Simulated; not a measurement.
Computed with an electronic-structure code, DFT PBE, scalar-relativistic, plane waves, PAW.

Structure of BaAgAs:

```yaml
crystal:
  lattice:
    - [4.65485, 0.00000, 0.00000]
    - [-2.32743, 4.03122, 0.00000]
    - [0.00000, 0.00000, 9.06496]
  atoms:
    - { symbol: Ba, position: [0.00000, 0.00000, 0.00000] }
    - { symbol: Ba, position: [0.00000, 0.00000, 0.50000] }
    - { symbol: Ag, position: [0.33333, 0.66667, 0.75000] }
    - { symbol: Ag, position: [0.66667, 0.33333, 0.25000] }
    - { symbol: As, position: [0.33333, 0.66667, 0.25000] }
    - { symbol: As, position: [0.66667, 0.33333, 0.75000] }
```

Plane waves to 420 eV, a k mesh through Γ of 9×9×4 on the computed 6-atom cell and Gaussian smearing (0.10 eV); no spin polarisation.

Levels along Γ–M–K–Γ–A–L–H–A | L–M | H–K, in eV from the Fermi level, sorted by energy at each point. Points in fractions of the primitive reciprocal vectors: Γ (0.000 0.000 0.000), M (0.500 0.000 0.000), K (0.333 0.333 0.000), A (0.000 0.000 0.500), L (0.500 0.000 0.500), H (0.333 0.333 0.500).
| point | k (1/Å, with 2π) | band 42 | band 43 | band 44 | band 45 | band 46 | band 47 | band 48 |
| --- | --- | --- | --- | --- | --- | --- | --- | --- |
| Γ | 0.000 | -0.69 | -0.16 | -0.01 | -0.01 | 0.64 | 0.88 | 1.83 |
| - | 0.111 | -0.80 | -0.72 | -0.20 | 0.48 | 0.89 | 0.96 | 2.04 |
| - | 0.223 | -1.21 | -0.82 | -0.61 | 0.76 | 0.95 | 1.62 | 1.93 |
| - | 0.334 | -1.31 | -1.11 | -0.91 | 0.77 | 1.17 | 1.51 | 2.30 |
| - | 0.445 | -1.52 | -1.38 | -1.08 | 0.64 | 1.12 | 1.49 | 2.78 |
| - | 0.557 | -1.85 | -1.38 | -1.25 | 0.47 | 0.76 | 1.86 | 3.03 |
| - | 0.668 | -1.71 | -1.37 | -1.21 | 0.35 | 0.45 | 2.24 | 3.09 |
| M | 0.779 | -1.69 | -1.41 | -1.08 | 0.31 | 0.31 | 2.48 | 2.90 |
| - | 0.844 | -1.68 | -1.53 | -1.09 | 0.34 | 0.42 | 2.48 | 2.95 |
| - | 0.908 | -1.81 | -1.64 | -1.12 | 0.42 | 0.69 | 2.48 | 2.65 |
| - | 0.972 | -2.10 | -1.59 | -1.15 | 0.54 | 1.02 | 2.32 | 2.47 |
| - | 1.036 | -2.07 | -1.52 | -1.19 | 0.70 | 1.36 | 2.01 | 2.42 |
| - | 1.101 | -2.06 | -1.45 | -1.24 | 0.89 | 1.69 | 1.73 | 2.35 |
| - | 1.165 | -2.06 | -1.38 | -1.29 | 1.09 | 1.48 | 1.99 | 2.26 |
| K | 1.229 | -2.06 | -1.33 | -1.33 | 1.28 | 1.28 | 2.17 | 2.17 |
| - | 1.358 | -2.03 | -1.39 | -1.33 | 1.00 | 1.62 | 2.01 | 2.03 |
| - | 1.486 | -1.89 | -1.55 | -1.42 | 0.93 | 1.67 | 1.97 | 1.97 |
| - | 1.615 | -1.80 | -1.63 | -1.41 | 1.06 | 1.38 | 1.95 | 2.10 |
| - | 1.744 | -1.35 | -1.28 | -1.24 | 1.15 | 1.37 | 1.56 | 1.86 |
| - | 1.872 | -1.24 | -0.91 | -0.76 | 0.99 | 1.08 | 1.52 | 1.80 |
| - | 2.001 | -0.92 | -0.73 | -0.27 | 0.58 | 0.92 | 0.99 | 2.13 |
| Γ | 2.129 | -0.69 | -0.16 | -0.01 | -0.01 | 0.64 | 0.88 | 1.83 |
| - | 2.179 | -0.69 | -0.10 | -0.02 | -0.02 | 0.63 | 0.91 | 1.84 |
| - | 2.228 | -0.67 | -0.06 | -0.06 | 0.03 | 0.63 | 0.98 | 1.88 |
| - | 2.278 | -0.64 | -0.11 | -0.11 | 0.17 | 0.62 | 1.10 | 1.95 |
| - | 2.327 | -0.59 | -0.18 | -0.18 | 0.29 | 0.61 | 1.27 | 2.04 |
| - | 2.377 | -0.54 | -0.26 | -0.26 | 0.39 | 0.59 | 1.49 | 2.15 |
| - | 2.426 | -0.48 | -0.33 | -0.33 | 0.46 | 0.56 | 1.74 | 2.29 |
| A | 2.476 | -0.41 | -0.41 | -0.41 | 0.52 | 0.52 | 2.01 | 2.01 |
| - | 2.587 | -0.77 | -0.49 | -0.49 | 0.84 | 0.84 | 1.90 | 1.90 |
| - | 2.698 | -1.34 | -0.71 | -0.71 | 1.22 | 1.22 | 1.71 | 1.71 |
| - | 2.810 | -1.65 | -1.00 | -1.00 | 1.14 | 1.14 | 1.69 | 1.69 |
| - | 2.921 | -1.59 | -1.31 | -1.31 | 0.86 | 0.86 | 1.77 | 1.77 |
| - | 3.032 | -1.58 | -1.45 | -1.45 | 0.66 | 0.66 | 1.82 | 1.82 |
| - | 3.144 | -1.76 | -1.35 | -1.35 | 0.57 | 0.57 | 1.84 | 1.84 |
| L | 3.255 | -1.82 | -1.32 | -1.32 | 0.55 | 0.55 | 1.83 | 1.83 |
| - | 3.319 | -1.87 | -1.31 | -1.31 | 0.57 | 0.57 | 1.89 | 1.89 |
| - | 3.384 | -2.00 | -1.31 | -1.31 | 0.62 | 0.62 | 2.05 | 2.05 |
| - | 3.448 | -2.18 | -1.30 | -1.30 | 0.69 | 0.69 | 2.28 | 2.28 |
| - | 3.512 | -2.37 | -1.29 | -1.29 | 0.77 | 0.77 | 2.53 | 2.53 |
| - | 3.576 | -2.53 | -1.29 | -1.29 | 0.83 | 0.83 | 2.74 | 2.74 |
| - | 3.641 | -2.63 | -1.28 | -1.28 | 0.88 | 0.88 | 2.89 | 2.89 |
| H | 3.705 | -2.67 | -1.28 | -1.28 | 0.89 | 0.89 | 2.95 | 2.95 |
| - | 3.833 | -2.55 | -1.29 | -1.29 | 0.85 | 0.85 | 2.72 | 2.72 |
| - | 3.962 | -2.27 | -1.30 | -1.30 | 0.83 | 0.83 | 2.36 | 2.36 |
| - | 4.091 | -1.98 | -1.28 | -1.28 | 0.93 | 0.93 | 2.05 | 2.05 |
| - | 4.219 | -1.83 | -1.10 | -1.10 | 1.19 | 1.19 | 1.78 | 1.78 |
| - | 4.348 | -1.51 | -0.79 | -0.79 | 1.38 | 1.38 | 1.64 | 1.64 |
| - | 4.476 | -0.86 | -0.52 | -0.52 | 0.91 | 0.91 | 1.88 | 1.88 |
| A | 4.605 | -0.41 | -0.41 | -0.41 | 0.52 | 0.52 | 2.01 | 2.01 |
| L | 4.605 | -1.82 | -1.32 | -1.32 | 0.55 | 0.55 | 1.83 | 1.83 |
| - | 4.654 | -1.74 | -1.39 | -1.26 | 0.53 | 0.54 | 1.86 | 1.88 |
| - | 4.704 | -1.65 | -1.46 | -1.20 | 0.49 | 0.50 | 1.96 | 1.98 |
| - | 4.753 | -1.57 | -1.53 | -1.16 | 0.44 | 0.45 | 2.11 | 2.11 |
| - | 4.803 | -1.59 | -1.50 | -1.13 | 0.39 | 0.39 | 2.24 | 2.31 |
| - | 4.852 | -1.64 | -1.45 | -1.10 | 0.35 | 0.35 | 2.36 | 2.53 |
| - | 4.902 | -1.68 | -1.42 | -1.09 | 0.32 | 0.32 | 2.44 | 2.75 |
| M | 4.951 | -1.69 | -1.41 | -1.08 | 0.31 | 0.31 | 2.48 | 2.90 |
| H | 4.951 | -2.67 | -1.28 | -1.28 | 0.89 | 0.89 | 2.95 | 2.95 |
| - | 5.001 | -2.54 | -1.29 | -1.29 | 0.91 | 0.91 | 2.88 | 2.88 |
| - | 5.050 | -2.41 | -1.29 | -1.29 | 0.95 | 0.95 | 2.74 | 2.74 |
| - | 5.100 | -2.30 | -1.30 | -1.30 | 1.01 | 1.01 | 2.58 | 2.58 |
| - | 5.149 | -2.20 | -1.31 | -1.31 | 1.10 | 1.10 | 2.43 | 2.43 |
| - | 5.199 | -2.12 | -1.32 | -1.32 | 1.18 | 1.18 | 2.30 | 2.30 |
| - | 5.248 | -2.08 | -1.33 | -1.33 | 1.25 | 1.25 | 2.21 | 2.21 |
| K | 5.298 | -2.06 | -1.33 | -1.33 | 1.28 | 1.28 | 2.17 | 2.17 |

Spin-orbit coupling is left out, which matters for the bands of heavy elements.

Cost: 1 run of about 2.3 core-minutes, on Arm Neoverse V1 (shared hosts).